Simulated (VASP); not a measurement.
Set up this calculation in VASP 6.6.1, as an ASE script.

```yaml
Task: single point
Functional: RPBE
Potentials_or_basis: VASP PAW PBE potentials, release 64 (Ta_pv, C)
Cutoff: 520 eV
k_mesh: 10 × 10 × 6
Occupations: gaussian, width 0.05 eV
Spin: no spin polarisation
Further_INCAR_settings: ALGO = Normal; EDIFF = 1.00e-07; NBANDS = 20
```

Ta2C:

```
Ta C
1.0
     3.10590    0.00000    0.00000
    -1.55295    2.68979    0.00000
     0.00000    0.00000    4.94640
Ta C
2 1
Cartesian
  1.5530 0.8966 3.6999
  0.0000 1.7932 1.2465
  0.0000 0.0000 0.0000
```

These files were run (other wordings do the same):

run.py

```python
from ase.calculators.vasp import Vasp
from ase.dft.bandgap import bandgap
from ase.spacegroup import crystal

atoms = crystal(
    ['Ta', 'C'],
    basis=[[0.6666666667, 0.3333333333, 0.74799], [0.0, 0.0, 0.0]],
    spacegroup=164,
    setting=1,
    cellpar=[3.1059, 3.1059, 4.9464, 90.0, 90.0, 120.0],
    primitive_cell=True,
)
calc = Vasp(
    directory='calc',
    xc='rpbe',
    pp='PBE',
    setups='recommended',
    prec='Accurate',
    encut=520,
    ediff=1e-07,
    ismear=0,
    sigma=0.05,
    lreal=False,
    lasph=True,
    nelm=80,
    algo='Normal',
    isif=2,
    lwave=False,
    lcharg=False,
    kpts=[10, 10, 6],
    gamma=True,
    nbands=20,
)
atoms.calc = calc

print('energy (eV):', atoms.get_potential_energy())
print('free energy (eV):', atoms.get_potential_energy(force_consistent=True))
print('forces (eV/A):')
print(atoms.get_forces())
print('stress (eV/A^3, Voigt):', atoms.get_stress())
print('Fermi level (eV):', calc.get_fermi_level())
gap, top, bottom = bandgap(calc)
print('band gap (eV):', gap, 'from (spin, k, band)', top, 'to', bottom)
```

Potentials or basis: VASP PAW PBE potentials, release 64 (Ta_pv, C).

The run is started by

```bash
$ python run.py
```

It gave:

* Pressure: 8.1 GPa
* Largest force: 0.302 eV/Å
* Band gap on the k mesh: none (metal or under the smearing width)

Caveat: the PAW data sets were made with another functional, which shifts forces and pressure a little.

It took 42 s on 1 thread of Intel(R) Xeon(R) Platinum 8488C (Sapphire Rapids) (shared host), peak memory 0.19 GiB.
